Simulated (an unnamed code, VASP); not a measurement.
## One calculation of MgS (Niningerite), two programs

```
S Mg
1.0
     0.00000    2.60165    2.60165
     2.60165    0.00000    2.60165
     2.60165    2.60165    0.00000
S Mg
1 1
Direct
  0.50000 0.50000 0.50000
  0.00000 0.00000 0.00000
```

Alike in both runs: task relaxation of cell and atoms; functional RPBE; k mesh 9 × 9 × 9; occupations fermi-dirac, width 0.05 eV; no spin polarisation.

|  | VASP | unnamed code |
| --- | --- | --- |
| version | VASP 6.6.1 | unnamed code |
| potentials or method | VASP PAW PBE potentials, release 64 (S, Mg) | unnamed-code PAW |
| plane-wave cutoff (eV) | 600 | 420 |
| valence electrons in the cell | 8 | 16 |

```tsv
	VASP	unnamed code	unnamed code less VASP
gap on the k mesh at the Fermi level, each at its own relaxed structure (eV)	2.96	2.98	+0.021
relaxed volume (Å³/atom)	18.31	18.40	+0.085
relaxed cell length with the largest relative difference (Å)	3.728	3.733	+0.0057
energy change over the relaxation (meV/atom)	-6	-8	-1.7
```

The two sets of potentials don't hold the same shells in valence.

Caveats: the PAW data sets were made with another functional, which shifts forces and pressure a little (VASP); an odd mesh through Γ misses points on the zone boundary, where band edges often lie (VASP); odd divisions of the mesh miss points on the zone boundary, where band edges often lie, so the gap on the mesh can be too wide (unnamed code); the plane-wave basis is chosen anew once the cell has moved, so the energies of steps on either side of that aren't comparable (unnamed code); the PAW data sets come from PBE, with cores solved anew for the run's functional, which leaves a small shift of forces and pressure (unnamed code). RPBE gaps usually lie below the measured ones, often by a third to a half.

Run times:

|  | VASP | unnamed code |
| --- | --- | --- |
| wall time | not given | 1.9 s |
| run on | 1 core | 2 threads |
| processor | Intel Xeon 6975P-C (Granite Rapids) | Intel Xeon Platinum 8488C (Sapphire Rapids) |
| launch command | `mpirun -np 1 vasp_std > vasp.out` | `dft run input.yaml --threads 2 --pin off --max-ram 5632MiB --backend cpu --events-out ev --progress --plain --runs-dir out` |

Each run was timed once on a shared host, so it is rough. The unnamed code's time covers its whole relaxation, of 4 steps. The unnamed code was a development build.
